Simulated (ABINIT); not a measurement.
Crystal: LuAs.

```
Lu As
1.0
     0.00000    2.83819    2.83819
     2.83819    0.00000    2.83819
     2.83819    2.83819    0.00000
Lu As
1 1
Direct
  0.50000 0.50000 0.50000
  0.00000 0.00000 0.00000
```

The cell is a database's computed one.

Base run:

- Program: ABINIT 10.8.3 (patched build)
- Functional: PBE
- Potentials or basis: JTH PAW PBE v2.0
- Cutoff: 626 eV
- k mesh: 8 × 8 × 8
- Occupations: fermi-dirac, width 0.05 eV
- Spin: no spin polarisation

Its results: band gap on the k mesh none (metal or under the smearing width); pressure 0.7 GPa.

**Question.** The run is repeated on the same cell with these changes: functional from PBE to RPBE. What comes out?

**Answer.** Band gap on the k mesh none (metal or under the smearing width); pressure 3.1 GPa.

RPBE binds less tightly than PBE, so the same cell stands under more pressure.

Caveats: spin-orbit coupling is left out, which moves the levels of the heavy elements; the PAW data sets were made with another functional, which shifts forces and pressure a little (some runs).

Wall time of the runs with 2 atoms in the input: PBE band structure, 3.9 min; RPBE band structure, 4.4 min. They ran on one thread of Arm Neoverse V1. Launch command: `abinit run.abi > log 2>&1`. This isn't a like-for-like benchmark. The hosts were shared with other jobs.
